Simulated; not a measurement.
# HfC: from a first cell to all-electron results

What cell, bands and charges does HfC have, and do the methods agree? The runs shown use PAW, LAPW and crystal datasets. Its runs: cell and atoms relaxed (PAW); the reference run (LAPW, PAW and crystal datasets).

Method: DFT PBEsol, with the methods named in each step.

**What is known from experiment.**

Hafnium carbide has the rock-salt structure ($Fm\bar{3}m$), with carbon in the octahedral holes of a face-centred cubic hafnium lattice and strong Hf–C bonds of mixed covalent, ionic and metallic character. The phase tolerates many carbon vacancies and its properties shift with carbon content, so the compiled values below are not fine tests of a calculation on stoichiometric HfC.

Reference works give the cubic cell edge as $4.638$ Å [7] and $4.64$ Å [9]; a third prints $4.641$ under the unit kX [8], though the number fits ångströms. At room temperature, zero-point motion and thermal expansion together enlarge the cell by roughly 0.1–0.2% over a static lattice, which is more than these values differ among themselves. The compiled X-ray density is $12.67$ g/cm³ [12], and a handbook gives $12.7$ g/cm³ [11]. An older handbook figure of $12.2$ g/cm³ [10] is too low for the ideal crystal with this cell.

The stiffness of the Hf–C network shows in the elastic modulus, measured by nanoindentation on a hot-pressed polycrystal at room temperature as $428 \pm 32$ GPa [1]. Compiled moduli are $433$ GPa [3] and $464$ GPa [2], the latter for hard-coating material, with a Poisson ratio of $0.18$ [2]. The first lies within the measured uncertainty and the second just above it.

Compiled mean linear expansion coefficients are $6.59 \times 10^{-6}$ K⁻¹ over 0–1200 °C [13] and $6.6 \times 10^{-6}$ K⁻¹ over 20–1500 °C [14]. An older value of $5.60 \times 10^{-6}$ K⁻¹ over 20–1000 °C [9] is low beside later measurements.

For the enthalpy of formation from the elements, compilations give $-230.1$ kJ/mol [4], $-251.04$ kJ/mol at 298 K [6] and $-60.1$ kcal/mol at 298.15 K [5]. The last two nearly coincide once converted, but both may be too negative.

In X-ray photoemission from an oxygen-deficient hafnium oxide film annealed in vacuum, a C 1s component at $282$ eV is attributed to Hf–C bonds, supported by new Hf 4f doublets [15]. It belongs to a carbide surface layer, not to bulk HfC.

Sources

[1] "High-entropy high-hardness metal carbides discovered by entropy descriptors" (2018, arXiv:1811.07730)
[2] a printed reference work, on hard coating materials and their mechanical thermal properties
[3] a printed reference work, on properties of hard compounds for cemented carbide tools
[4] a printed reference work, on thermochemical data of elements and inorganic compounds
[5] a printed reference work, on standard thermochemical properties of inorganic compounds
[6] a printed reference work, on heats of formation of ceramic compounds
[7] a printed reference work, on crystal data of ultrahigh-temperature ceramics and nitrides
[8] a printed reference work, on carbide, nitride and boride phases in superalloys
[9] a printed reference work, on properties of boride, silicide and carbide ceramics
[10] a printed reference work, on composition and properties of non-oxide ceramics
[11] a printed reference work, on thermal and electrical properties of inorganic compounds
[12] a printed reference work, on densities of metal borides and carbides
[13] a printed reference work, on physical properties of refractory transition metal compounds
[14] a printed reference work, on ultra-high temperature boride and carbide ceramics properties
[15] "Hafnium carbide formation in oxygen deficient hafnium oxide thin films" (2016, arXiv:1606.08227)

This is context; the session makes no direct comparison.

### Step 1. The system as given

It takes space group Fm-3m (No. 225, cubic). Conventional cell: a = 4.650 Å, b = 4.650 Å, c = 4.650 Å, α = 90.00°, β = 90.00°, γ = 90.00°. Around Hf (site symmetry m-3m) lie 6 C at 2.33 Å. C (site symmetry m-3m) has 6 Hf at 2.33 Å as nearest neighbours.

Structure file:

```
CELL_PARAMETERS angstrom
0.00000 2.32500 2.32500
2.32500 0.00000 2.32500
2.32500 2.32500 0.00000
ATOMIC_POSITIONS crystal
Hf 0.50000 0.50000 0.50000
C 0.00000 0.00000 0.00000
```

Atoms are numbered in the order of the input: Hf1, C2.

### Step 2. Cell and atoms relaxed, PAW

The input, input.yaml:

```yaml
crystal:
  lattice:
    - [0.0, 2.325, 2.325]
    - [2.325, 0.0, 2.325]
    - [2.325, 2.325, 0.0]
  atoms:
    - { symbol: Hf, position: [0.5, 0.5, 0.5] }
    - { symbol: C, position: [0.0, 0.0, 0.0] }
kpoints:
  mp_grid: { grid: [15, 15, 15] }
scf:
  occupations: { method: fermi_dirac, width: 0.05 }
hamiltonian:
  xc: pbesol
  pseudopotentials: { kind: paw }
output:
  forces: true
  stress: true
relax:
  f_tol: 0.005
  max_steps: 50
  cell: {}
```

Started as:

```
$ dft run input.yaml --threads 1 --pin off --max-ram 2048MiB --backend cpu --events-out ev --progress --plain --runs-dir out
```

Standard output:

```text
Engine: dft
Pseudopotentials: kind: paw
Pseudopotential: Hf, paw, valence charge 26, recommended cutoff 420 eV (normal)
Pseudopotential: C, paw, valence charge 4, recommended cutoff 420 eV (normal)
Functional definition: PBEsol
  exchange = pbesol_x
  correlation = pbesol_c
Crystal: 2 atoms, lattice volume = 25.136 Å³
Basis set: ecut = 420 eV, 531 PW (Γ), exchange–correlation on 48×48×48 points (8 copies of the dense FFT grid, shifted against one another)
Bands: 19, of which v1, the nominal top of the filled ones, is band 15 counted from 1 (14 counted from 0)
Symmetry: 48 space group operations
Space group: Fm-3m (ITA 225), of the structure as read, at distance tolerance 2.9e-5 Å
k-points: 120 of 3375
Non-local potential: Hf, projectors of the file, l = 0: 3, l = 1: 2, l = 2: 2, l = 3: 3
Non-local potential: C, projectors of the file, l = 0: 2, l = 1: 2, l = 2: 1
PAW form: soft (Blöchl's): semilocal exchange-correlation on the pseudo side does not see the compensation charge
PAW frozen core: Hf, regenerated for the run's functional, and the local potential with it (the file was generated under x = pbe(κ = 0.804, μ = 0.2195149727645171), c = pbe(β = 0.06672455060314922))
PAW frozen core: C, regenerated for the run's functional, and the local potential with it (the file was generated under x = pbe(κ = 0.804, μ = 0.2195149727645171), c = pbe(β = 0.06672455060314922))
PAW one-centre angular grid: Hf, 590 points (default); XC on 64 Gauss nodes
PAW one-centre angular grid: C, 110 points (default); XC on 64 Gauss nodes
Initial density: superposition of atomic densities (neutral atoms: chi_scale 0, normalization atom), corrected by the library's trained network
Initial wavefunctions: pseudopotential atomic-orbital guess
Functional: x = pbesol(κ = 0.804, μ = 0.12345679012345678), c = pbesol(β = 0.046)
SCF iter   1: F=—  HF=-15846.699151 eV  |F-HF|=—  |Δ(HF+E_count)|=         —  Δρ=9.30e-3  dr2=2.74e-2  ethr=1.77e-3  ⟨swp⟩=5.1  Hψ=9470  notcnv=0
preconditioner: auto → Kerker (q_TF=auto, 2.810 Å⁻¹)  [metal: Δε(μ)=0.014 eV  Ē_g=18.093 eV  σ=0.050 eV  W_gap=0.07  n_scr=14 (ndim 8)  ℏωp=39.2 eV  f_vac=0.000  D(μ)=0.43/eV (n_scr^D=0)]
SCF iter   2: F=—  HF=-15846.692780 eV  |F-HF|=—  |Δ(HF+E_count)|=   6.37e-3  Δρ=2.93e-3  dr2=2.51e-3  ethr=9.14e-5  ⟨swp⟩=1.9  Hψ=3608  notcnv=0
SCF iter   3: F=—  HF=-15846.692231 eV  |F-HF|=—  |Δ(HF+E_count)|=   5.49e-4  Δρ=6.44e-4  dr2=4.10e-5  ethr=8.35e-6  ⟨swp⟩=2.0  Hψ=3601  notcnv=0
SCF iter   4: F=—  HF=-15846.692214 eV  |F-HF|=—  |Δ(HF+E_count)|=   1.79e-5  Δρ=4.57e-4  dr2=2.62e-5  ethr=1.37e-7  ⟨swp⟩=2.2  Hψ=4265  notcnv=0
SCF iter   5: F=—  HF=-15846.692216 eV  |F-HF|=—  |Δ(HF+E_count)|=   2.88e-6  Δρ=1.26e-4  dr2=3.05e-6  ethr=8.73e-8  ⟨swp⟩=1.3  Hψ=2417  notcnv=0
SCF iter   6: F=—  HF=-15846.692215 eV  |F-HF|=—  |Δ(HF+E_count)|=   1.00e-6  Δρ=2.53e-5  dr2=7.96e-8  ethr=3.33e-10  ⟨swp⟩=4.3  Hψ=11832  notcnv=0
SCF iter   7: F=-15846.692215 eV  HF=-15846.692215 eV  |F-HF|=4.03e-8  |Δ(HF+E_count)|=   9.93e-9  Δρ=9.94e-6  dr2=1.86e-8  ethr=2.65e-10  ⟨swp⟩=4.2  Hψ=7429  notcnv=0
SCF 1 converged in 7 iterations: F = -15846.692215 eV  dr2 = 1.86e-8
relax step   1: F+E_penalty+E_count = -15846.69221542 eV  Δ(F+E_penalty+E_count) = +0.000e0 eV  max|allowed force component| = 4.917e-29 eV/Å  Δτ_max = 0.0000 Å  P = -6.556 GPa  Ω = 25.136 Å³  (7 SCF iters, dr2 threshold 1.00e-7 eV, accepted)
Crystal: 2 atoms, lattice volume = 23.933 Å³
Basis set: ecut = 420 eV, 459 PW (Γ), exchange–correlation on 48×48×48 points (8 copies of the dense FFT grid, shifted against one another)
Initial density: handed on by an earlier stage of this run
Initial wavefunctions: those handed on with the density
iter 1 solved again at ethr=4.60e-5 eV; its pass at ethr=3.10e-3 eV (dr2=1.38e-2 eV) is discarded
SCF iter   1: F=—  HF=-15846.703054 eV  |F-HF|=—  |Δ(HF+E_count)|=         —  Δρ=7.00e-3  dr2=1.40e-2  ethr=4.60e-5  ⟨swp⟩=1.0  Hψ=13133  notcnv=0
preconditioner: auto → Kerker (q_TF=auto, 2.833 Å⁻¹)  [metal: Δε(μ)=0.018 eV  Ē_g=18.205 eV  σ=0.050 eV  W_gap=0.09  n_scr=14 (ndim 8)  ℏωp=40.2 eV  f_vac=0.000  D(μ)=0.39/eV (n_scr^D=0)]
SCF iter   2: F=—  HF=-15846.700040 eV  |F-HF|=—  |Δ(HF+E_count)|=   3.01e-3  Δρ=2.14e-3  dr2=1.26e-3  ethr=4.60e-5  ⟨swp⟩=2.0  Hψ=3190  notcnv=0
SCF iter   3: F=—  HF=-15846.699816 eV  |F-HF|=—  |Δ(HF+E_count)|=   2.24e-4  Δρ=6.57e-4  dr2=8.49e-5  ethr=4.19e-6  ⟨swp⟩=2.0  Hψ=3602  notcnv=0
SCF iter   4: F=—  HF=-15846.699780 eV  |F-HF|=—  |Δ(HF+E_count)|=   3.52e-5  Δρ=5.06e-4  dr2=6.51e-5  ethr=2.83e-7  ⟨swp⟩=2.0  Hψ=4063  notcnv=0
SCF iter   5: F=—  HF=-15846.699765 eV  |F-HF|=—  |Δ(HF+E_count)|=   1.50e-5  Δρ=8.78e-5  dr2=2.09e-6  ethr=2.17e-7  ⟨swp⟩=2.0  Hψ=4006  notcnv=0
SCF iter   6: F=—  HF=-15846.699767 eV  |F-HF|=—  |Δ(HF+E_count)|=   1.67e-6  Δρ=4.14e-5  dr2=3.92e-7  ethr=6.96e-9  ⟨swp⟩=2.1  Hψ=4103  notcnv=0
SCF iter   7: F=-15846.699767 eV  HF=-15846.699767 eV  |F-HF|=1.56e-8  |Δ(HF+E_count)|=   1.56e-7  Δρ=6.41e-6  dr2=6.34e-9  ethr=6.67e-10  ⟨swp⟩=5.3  Hψ=9655  notcnv=0
SCF 2 converged in 7 iterations: F = -15846.699767 eV  dr2 = 6.34e-9
relax step   2: F+E_penalty+E_count = -15846.69976692 eV  Δ(F+E_penalty+E_count) = -7.552e-3 eV  max|allowed force component| = 4.010e-29 eV/Å  Δτ_max = 0.0000 Å  P = +5.518 GPa  Ω = 23.933 Å³  energy of the carried Pulay correction = +1.838e-3 eV  (7 SCF iters, dr2 threshold 2.00e-7 eV, accepted)
Crystal: 2 atoms, lattice volume = 24.469 Å³
iter 1 solved again at ethr=1.06e-5 eV; its pass at ethr=3.10e-3 eV (dr2=3.19e-3 eV) is discarded
SCF iter   1: F=—  HF=-15846.708358 eV  |F-HF|=—  |Δ(HF+E_count)|=         —  Δρ=3.25e-3  dr2=3.14e-3  ethr=1.06e-5  ⟨swp⟩=2.0  Hψ=13107  notcnv=0
preconditioner: auto → Kerker (q_TF=auto, 2.823 Å⁻¹)  [metal: Δε(μ)=0.012 eV  Ē_g=18.195 eV  σ=0.050 eV  W_gap=0.06  n_scr=14 (ndim 8)  ℏωp=39.7 eV  f_vac=0.000  D(μ)=0.40/eV (n_scr^D=0)]
SCF iter   2: F=—  HF=-15846.707679 eV  |F-HF|=—  |Δ(HF+E_count)|=   6.80e-4  Δρ=9.99e-4  dr2=2.82e-4  ethr=1.05e-5  ⟨swp⟩=2.0  Hψ=2850  notcnv=0
SCF iter   3: F=—  HF=-15846.707631 eV  |F-HF|=—  |Δ(HF+E_count)|=   4.75e-5  Δρ=2.85e-4  dr2=1.79e-5  ethr=9.41e-7  ⟨swp⟩=2.0  Hψ=3618  notcnv=0
SCF iter   4: F=—  HF=-15846.707628 eV  |F-HF|=—  |Δ(HF+E_count)|=   3.45e-6  Δρ=2.24e-4  dr2=1.33e-5  ethr=5.98e-8  ⟨swp⟩=2.0  Hψ=3724  notcnv=0
SCF iter   5: F=—  HF=-15846.707624 eV  |F-HF|=—  |Δ(HF+E_count)|=   3.29e-6  Δρ=6.10e-5  dr2=9.55e-7  ethr=4.42e-8  ⟨swp⟩=3.0  Hψ=4010  notcnv=0
SCF iter   6: F=—  HF=-15846.707624 eV  |F-HF|=—  |Δ(HF+E_count)|=   8.08e-8  Δρ=2.52e-5  dr2=1.37e-7  ethr=6.67e-10  ⟨swp⟩=5.0  Hψ=9153  notcnv=0
SCF iter   7: F=-15846.707624 eV  HF=-15846.707624 eV  |F-HF|=1.26e-9  |Δ(HF+E_count)|=   4.41e-8  Δρ=4.55e-6  dr2=4.50e-9  ethr=4.56e-10  ⟨swp⟩=4.8  Hψ=8758  notcnv=0
SCF 3 converged in 7 iterations: F = -15846.707624 eV  dr2 = 4.50e-9
relax step   3: F+E_penalty+E_count = -15846.70762414 eV  Δ(F+E_penalty+E_count) = -7.857e-3 eV  max|allowed force component| = 3.208e-29 eV/Å  Δτ_max = 0.0000 Å  P = -0.214 GPa  Ω = 24.469 Å³  energy of the carried Pulay correction = +1.009e-3 eV  (7 SCF iters, dr2 threshold 2.00e-7 eV, accepted)
Crystal: 2 atoms, lattice volume = 24.448 Å³
iter 1 solved again at ethr=1.61e-8 eV; its pass at ethr=3.10e-3 eV (dr2=4.82e-6 eV) is discarded
SCF iter   1: F=—  HF=-15846.707673 eV  |F-HF|=—  |Δ(HF+E_count)|=         —  Δρ=1.22e-4  dr2=4.35e-6  ethr=1.61e-8  ⟨swp⟩=2.0  Hψ=12083  notcnv=0
preconditioner: auto → Kerker (q_TF=auto, 2.823 Å⁻¹)  [metal: Δε(μ)=0.018 eV  Ē_g=18.179 eV  σ=0.050 eV  W_gap=0.09  n_scr=14 (ndim 8)  ℏωp=39.7 eV  f_vac=0.000  D(μ)=0.41/eV (n_scr^D=0)]
SCF iter   2: F=—  HF=-15846.707670 eV  |F-HF|=—  |Δ(HF+E_count)|=   2.57e-6  Δρ=3.68e-5  dr2=3.77e-7  ethr=1.45e-8  ⟨swp⟩=2.0  Hψ=2856  notcnv=0
SCF iter   3: F=-15846.707670 eV  HF=-15846.707670 eV  |F-HF|=1.34e-8  |Δ(HF+E_count)|=   5.98e-8  Δρ=1.01e-5  dr2=2.22e-8  ethr=3.81e-10  ⟨swp⟩=5.1  Hψ=9384  notcnv=0
SCF 4 converged in 3 iterations: F = -15846.707670 eV  dr2 = 2.22e-8
relax step   4: F+E_penalty+E_count = -15846.70767031 eV  Δ(F+E_penalty+E_count) = -4.618e-5 eV  max|allowed force component| = 2.377e-28 eV/Å  Δτ_max = 0.0000 Å  P = -0.001 GPa  Ω = 24.448 Å³  energy of the carried Pulay correction = +1.041e-3 eV  (3 SCF iters, dr2 threshold 1.14e-7 eV, accepted)
Initial wavefunctions: pseudopotential atomic-orbital guess (no wavefunctions were taken with the density)
iter 1 solved again at ethr=2.23e-9 eV; its pass at ethr=3.10e-3 eV (dr2=6.68e-7 eV) is discarded
SCF iter   1: F=—  HF=-15846.706720 eV  |F-HF|=—  |Δ(HF+E_count)|=         —  Δρ=9.14e-5  dr2=3.54e-7  ethr=2.23e-9  ⟨swp⟩=4.3  Hψ=18133  notcnv=0
preconditioner: auto → Kerker (q_TF=auto, 2.823 Å⁻¹)  [metal: Δε(μ)=0.018 eV  Ē_g=18.180 eV  σ=0.050 eV  W_gap=0.09  n_scr=14 (ndim 8)  ℏωp=39.7 eV  f_vac=0.000  D(μ)=0.41/eV (n_scr^D=0)]
SCF iter   2: F=—  HF=-15846.706719 eV  |F-HF|=—  |Δ(HF+E_count)|=   1.40e-6  Δρ=5.12e-5  dr2=1.23e-7  ethr=1.18e-9  ⟨swp⟩=2.4  Hψ=4165  notcnv=0
SCF iter   3: F=—  HF=-15846.706719 eV  |F-HF|=—  |Δ(HF+E_count)|=   4.95e-8  Δρ=3.06e-5  dr2=3.62e-8  ethr=4.09e-10  ⟨swp⟩=3.0  Hψ=4863  notcnv=0
SCF iter   4: F=—  HF=-15846.706719 eV  |F-HF|=—  |Δ(HF+E_count)|=   3.79e-8  Δρ=8.24e-6  dr2=3.02e-9  ethr=1.21e-10  ⟨swp⟩=2.2  Hψ=3619  notcnv=0
SCF iter   5: F=—  HF=-15846.706719 eV  |F-HF|=—  |Δ(HF+E_count)|=   2.67e-9  Δρ=1.22e-6  dr2=1.40e-10  ethr=1.01e-11  ⟨swp⟩=2.1  Hψ=3047  notcnv=0
SCF iter   6: F=-15846.706719 eV  HF=-15846.706719 eV  |F-HF|=0.00e0  |Δ(HF+E_count)|=  2.55e-11  Δρ=1.76e-7  dr2=6.71e-12  ethr=1.00e-12  ⟨swp⟩=6.3  Hψ=11606  notcnv=0
SCF 5 converged in 6 iterations: F = -15846.706719 eV  dr2 = 6.71e-12
relax step   5: F+E_penalty+E_count = -15846.70671900 eV  Δ(F+E_penalty+E_count) = +9.513e-4 eV  max|allowed force component| = 1.971e-28 eV/Å  Δτ_max = 0.0000 Å  P = -0.039 GPa  Ω = 24.448 Å³  stress off target by 3.86e-2 GPa  SCF on the basis re-selected at this cell (its energy is not comparable with the rows above)  (6 SCF iters)
basis re-selected at this cell: Δ(F+E_penalty+E_count) = +9.513e-4 eV, ΔP = -0.038 GPa vs the last step (what re-selecting the basis moved, of the pressure what is left beyond the Pulay correction that the steps carried, after the strain that the cell walked since its last selection, with what the two solves' SCF thresholds leave and, on support functions, any second-order correction that the steps lacked; it is no measure of the basis error at this ecutwfc). This SCF's stress stands 3.86e-2 GPa from its target on what of the cell is left free (relax.cell.stress_tol is 5.00e-2 GPa) and its largest allowed force component is 1.97e-28 eV/Å (relax.f_tol is 5.00e-3 eV/Å): within both
SCF converged after 6 iterations
Free energy (F): -15846.706719 eV
Harris-Foulkes:  -15846.706719 eV  (|F-HF|=0.00e0)
Internal energy: -15846.703644 eV  (E = F + TS)
E sigma→0 (E₀):  -15846.705182 eV
Entropy (-TS):   -0.003075 eV (-1.537 meV/atom)
Fermi energy:    20.567739 eV
--- Per-component energies (eV) ---
  E_band       = 128.684505
  E_kinetic    = 513.096787
  E_local      = -4917.840618  (includes V_loc(G=0)·N_el)
  E_nonlocal   = -1211.014050
  E_hartree    = 2329.788535
  E_xc         = -346.803606
  E_vxc        = -327.219435  (∫ρ·V_xc dr)
  E_paw        = -6902.801450  (= ΣΔE_a)
  E_vpaw       = 1412.084912  (= ΣTr[D̂ρ^β])
  E_aug_tail   = 0.000005  (compensation charges beyond the density's cutoff)
  E_ewald      = -5312.401439
  E_core_change = 1.272192  (= ΣΔE_core)
  E_smearing   = -0.003075  (= −TS)
  E_closure    = -0.000000  (closes the sum)
  Σ components = -15846.706719   (vs F -15846.706719, Δ=0.00e0)
--- Forces (eV/Å), atoms counted from 1 ---
  atom   1  Hf     0.00000000    -0.00000000    -0.00000000
  atom   2  C     -0.00000000    -0.00000000    -0.00000000
  max |Σ_I F_I| component: 3.97e-28 eV/Å
--- Stress (GPa, compression-positive) ---
       -0.038632      -0.000000      -0.000000
       -0.000000      -0.038632      -0.000000
       -0.000000      -0.000000      -0.038632
  P = ⅓ Tr σ = -0.0386 GPa (-0.386 kbar)
--- Relaxed structure (4 steps of the walk, 4 accepted, 1 SCFs on fresh bases) ---
  F+E_penalty+E_count = -15846.70671900 eV   max|allowed force component| = 1.971e-28 eV/Å   (the final SCF, on the basis selected at the relaxed cell)
  cell:  # Å, volume = 24.4476 Å³
    - [-1.3106650326949823e-33, 2.3035719785454423, 2.3035719785454423]
    - [2.3035719785454423, -2.245944453860146e-33, 2.3035719785454423]
    - [2.3035719785454423, 2.3035719785454423, -5.9333218867428715e-34]
  atoms:
    - { symbol: Hf, position: [0.49999999999999994, 0.49999999999999994, 0.49999999999999994] }
    - { symbol: C, position: [7.765846549979137e-36, -7.765846549979137e-36, -7.765846549980706e-36] }
```

Wall time 21 s (1 thread of Intel Xeon Platinum 8259CL at 2.50GHz (Skylake/Cascade Lake), shared host); peak memory 0.42 GiB.

Relaxation path:

```csv
step,energy from step 1 (eV/cell),largest force component (eV/Å),pressure (GPa),volume (Å³)
1,0.0000,0.0000,-6.56,25.14
2,-0.0076,0.0000,5.52,23.93
3,-0.0154,0.0000,-0.21,24.47
4,-0.0155,0.0000,0.00,24.45
5,-0.0145,0.0000,-0.04,24.45
```

Step 1 is the start. Step 5 repeats the geometry before on a plane-wave basis chosen anew for that cell, so the energy can jump there without any move; the table keeps such jumps.

| input's cell | before | after | change |
| --- | --- | --- | --- |
| a (Å) | 3.288 | 3.258 | -0.9 % |
| b (Å) | 3.288 | 3.258 | -0.9 % |
| c (Å) | 3.288 | 3.258 | -0.9 % |
| volume (Å³/atom) | 12.57 | 12.22 | -2.7 % |

(Part 1 of 2 ends here.)
